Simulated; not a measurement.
## Si: zone-centre modes

Computed with DFT PBE, scalar-relativistic, plane waves, PAW. Cutoff 420 eV, Γ-centred 12×12×8 k-points, Gaussian smearing of 0.05 eV. No spin polarisation.

Reference structure (relaxed at this level):

```
Si
1.0
     0.00000   -2.73488   -2.73488
    -2.73488    0.00000   -2.73488
     2.73488    2.73488   -5.46976
Si
4
Direct
  0.75000 0.75000 0.75000
  0.25000 0.25000 0.25000
  0.37500 0.37500 0.87500
  0.87500 0.87500 0.37500
```

Harmonic modes by finite displacements of 0.02 Å, without the LO–TO term. The cell doubles the primitive one, so its zone centre also holds the primitive cell's point q = (0, 0, 1/2).

Q: At this geometry, is the structure stable against these modes?

A: Yes: no mode is imaginary beyond 10 cm⁻¹, and only the three translations lie near zero.

Q: List the wavenumbers in cm⁻¹.

A: 0, 0, 0, 111, 111, 370, 399, 477, 477, 503, 503, 503.

Cost: 1 run of about 3.6 core-minutes, on Intel Xeon Processor @ 2.70GHz (shared hosts).